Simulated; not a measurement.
MgCl₂ under strains and displacements

The calculation used DFT PBE, scalar-relativistic, plane waves, PAW.

Cutoff 420 eV; k points 9×9×4 on the computed 3-atom cell (Γ-centred); Gaussian smearing, width 0.02 eV; no spin polarisation.

Reference cell:

```
Mg Cl
1.0
     3.64100    0.00000    0.00000
    -1.82050    3.15320    0.00000
     0.00000    0.00000    5.92700
Mg Cl
1 2
Direct
  0.00000 0.00000 0.00000
  0.33333 0.66667 0.23000
  0.66667 0.33333 0.77000
```

Each variant moves atoms of this cell by the vectors given, if any (Å), and then applies a symmetric strain (tensor components, Cartesian axes). The reference cell isn't relaxed at this level. Energies are per atom at zero smearing, counted from the lowest variant. Pressure is positive in compression.

1. strain (xx yy zz yz xz xy, %) -4.55 -1.54 5.95 0.59 0.00 0.00; moves: Mg1 (-0.001, 0.000, 0.000); Cl2 (0.001, -0.273, -0.139); Cl3 (0.001, 0.273, 0.139)
2. strain (xx yy zz yz xz xy, %) -0.16 -0.16 -9.16 0.00 0.00 0.00; moves: Cl2 (0.000, 0.000, -0.122); Cl3 (0.000, 0.000, 0.122)
3. strain (xx yy zz yz xz xy, %) 8.50 0.01 -1.01 1.37 0.00 0.00; moves: Mg1 (0.034, 0.000, 0.000); Cl2 (-0.017, 0.051, 0.044); Cl3 (-0.017, -0.051, -0.044)
4. strain (xx yy zz yz xz xy, %) -1.75 -1.75 1.26 0.00 0.00 0.00; moves: Cl2 (0.000, 0.000, 0.037); Cl3 (0.000, 0.000, -0.037)
5. strain (xx yy zz yz xz xy, %) 0.91 0.91 6.91 0.00 0.00 0.00; moves: Cl2 (0.000, 0.000, 0.073); Cl3 (0.000, 0.000, -0.073)
6. no strain; moves: Cl3 (0.000, 0.090, 0.000)
7. strain (xx yy zz yz xz xy, %) -0.80 -4.10 -3.50 -0.21 1.40 -1.85; moves: Mg1 (0.011, -0.033, 0.009); Cl2 (0.007, 0.001, -0.068); Cl3 (-0.019, 0.032, 0.059)
8. strain (xx yy zz yz xz xy, %) 2.19 2.19 -3.81 0.00 0.00 0.00; moves: Cl2 (0.000, 0.000, 0.306); Cl3 (0.000, 0.000, -0.306)

```csv
result,ΔE (meV/atom),P (GPa),largest force (eV/Å),gap on mesh (eV)
A,45.3,-3.42,1.01,4.96
B,166.4,-4.36,1.79,4.21
C,0.0,1.59,0.28,5.54
D,4.5,1.69,0.16,5.71
E,175.3,11.70,2.04,5.72
F,33.5,-2.56,0.51,4.67
G,97.3,9.42,1.39,6.08
H,152.8,8.82,2.00,5.77
```

(1) Which variant gave which result?

An odd mesh misses points on the zone edge, so a gap read on it can be too wide.

Results:

(1) A is 5, B is 8, C is 6, D is 4, E is 2, F is 3, G is 7, H is 1.

This form isn't the usual stable structure of the compound.

Cost: 8 timed runs behind this (PBE single point; inputs of 3 atoms) took 1.8 to 11 s of wall time each (median 4.7 s), on one thread (processor not recorded). Launch command: `dft run input.yaml --threads 1 --pin off --max-ram 1331MiB --backend cpu --events-out ev --progress --plain --runs-dir out`. The program was a development build.
